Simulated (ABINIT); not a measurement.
Crystal: MgAl2C2.

```
Al Mg C
1.0
     3.37700    0.00000    0.00000
    -1.68850    2.92457    0.00000
     0.00000    0.00000    5.81700
Al Mg C
2 1 2
Cartesian
  1.6885 0.9749 3.6222
  0.0000 1.9497 2.1948
  0.0000 0.0000 0.0000
  1.6885 0.9749 1.5438
  0.0000 1.9497 4.2732
```

| Item | Value |
| --- | --- |
| Program | ABINIT 10.8.3 (patched build) |
| Task | single point |
| Functional | PBE |
| Potentials or basis | JTH PAW PBE v2.0 |
| Cutoff | 517 eV |
| k mesh | 9 × 9 × 5 |
| Occupations | fermi-dirac, width 0.05 eV |
| Spin | no spin polarisation |

On this cell: pressure 3.1 GPa; largest force 3.076 eV/Å; band gap on the k mesh 1.63 eV, indirect (least direct gap 2.57 eV).

The same run follows on a disturbed copy (atoms moved at random, drawn with an rms of 0.05 Å):

```
CELL_PARAMETERS angstrom
3.37700 0.00000 0.00000
-1.68850 2.92457 0.00000
0.00000 0.00000 5.81700
ATOMIC_POSITIONS crystal
Al 0.64301 0.30830 0.62562
Al 0.32966 0.65056 0.37311
Mg 0.02420 0.02226 0.00541
C 0.66109 0.33667 0.26472
C 0.32234 0.65709 0.73446
```

Q: What does the disturbed cell give?

A: The energy moves by -8.9 meV/atom; pressure 2.9 GPa; largest force 2.939 eV/Å; band gap on the k mesh 1.54 eV, indirect (least direct gap 2.58 eV).

Forces on the atoms (eV/Å):
```
Al   0.471  0.757  2.800
Al  -0.677  0.480 -2.401
Mg  -0.154 -0.272 -0.272
C    0.415 -0.566  0.687
C   -0.056 -0.398 -0.814
```

Stress tensor (GPa, compression positive):
```
 3.61 -1.50  0.41
-1.50  3.93  1.18
 0.41  1.18  1.26
```

Caveats: an odd mesh through Γ misses points on the zone boundary, where band edges often lie; forces of over 1 eV/Å show positions far from the minimum, so gaps and moduli don't describe the material at rest (some runs).

Time and hardware: of two timed runs behind this (PBE single point; inputs of 5 atoms), the shorter took 46 s of wall time and the longer 3.2 min, on one thread of Arm Neoverse V1. Launch command: `abinit run.abi > log 2>&1`. The hosts were shared with other jobs.
